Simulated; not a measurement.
A film clamped to a substrate in ZnNi

Computed with an electronic-structure code, DFT PBE, scalar-relativistic, plane waves, PAW. Settings: plane waves to 420 eV, k-mesh 22×22×18 (Γ-centred), Gaussian smearing 0.15 eV. No spin polarisation. A magnetic state may lie lower. Energies are free energies at this smearing, counted from the undisturbed cell; pressure is positive in compression.

Zero of the scan (relaxed at this level; it needn't be the usual structure):

```
Zn Ni
1.0
     2.71344    0.00000    0.00000
     0.00000    2.71344    0.00000
     0.00000    0.00000    3.27958
Zn Ni
1 1
Direct
  0.50000 0.50000 0.50000
  0.00000 0.00000 0.00000
```

The cell (2 atoms, V0 = 24.15 Å³) is strained by p along both x and y and by q along z, fractional coordinates fixed. τp = (1/V0) ∂E/∂p = (σxx + σyy)(1 + p)(1 + q) and τq = (1/V0) ∂E/∂q = σzz(1 + p)², with tension positive.

| p | q | ΔE (meV/atom) | τp (GPa) | τq (GPa) |
| --- | --- | --- | --- | --- |
| 0.000 | 0.000 | 0.00 | 0.03 | -0.10 |
| -0.015 | 0.000 | 5.47 | -9.94 | -4.31 |
| 0.015 | 0.000 | 5.07 | 8.73 | 3.74 |
| 0.000 | -0.015 | 1.62 | -4.15 | -2.79 |
| 0.000 | 0.015 | 1.32 | 3.90 | 2.41 |

Q: Get the second derivatives of the energy density.

A: Central differences give A = ∂τp/∂p = 622 GPa (C11 + C22 + 2 C12), C = ∂τq/∂q = 173 GPa (C33) and the cross term B = ∂τq/∂p = 268 GPa (C13 + C23); ∂τp/∂q = 268 GPa must equal B, and any difference shows higher-order terms. The ions are clamped.

Q: A film of this crystal grows with z along the normal on a substrate that imposes p. How does its thickness respond, and what does the misfit cost?

A: Count p and q from the stress-free cell. A free surface needs τq = 0, so q = −(B/C) p = -1.55 p. The energy density left is (A − B²/C) p²/2 = M p², with the biaxial modulus M = 104 GPa; a misfit of 1 % costs 0.78 meV/atom, against 2.35 meV/atom if the thickness were held.

In a metal these slopes depend on the k mesh and the smearing.

Cost: 23 runs of about 13 core-minutes in all, on Arm Neoverse N1 (shared hosts).